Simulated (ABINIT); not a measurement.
The system is NbC (Niobocarbide).

```
Nb C
1.0
     0.00000    2.23455    2.23455
     2.23455    0.00000    2.23455
     2.23455    2.23455    0.00000
Nb C
1 1
Direct
  0.00000 0.00000 0.00000
  0.50000 0.50000 0.50000
```

Base run:

* Program: ABINIT 10.8.3 (patched build)
* Functional: BLYP
* Potentials or basis: JTH PAW PBE v2.0
* Cutoff: 517 eV
* k mesh: 10 × 10 × 10
* Occupations: fermi-dirac, width 0.05 eV
* Spin: no spin polarisation

Its results: band gap on the k mesh none (metal or under the smearing width); pressure 13.4 GPa.

After a change of settings the same cell gave: band gap on the k mesh none (metal or under the smearing width); pressure -6.1 GPa. Which change was it?
A. functional from BLYP to BP86
B. functional from BLYP to AM05
C. functional from BLYP to PBEsol; k mesh from 10 × 10 × 10 to 4 × 4 × 4
D. functional from BLYP to rPW86PBE

B.

AM05 binds more tightly than BLYP, so the same cell stands under less pressure.

Caveats: the PAW data sets were made with another functional, which shifts forces and pressure a little.

Timing: 12 timed runs behind this (inputs of 2 atoms) took 7.9 s to 2.5 min of wall time each (median 66 s), on one thread of Arm Neoverse V1 or Arm Neoverse V2. The hosts were shared, so the times are rough.
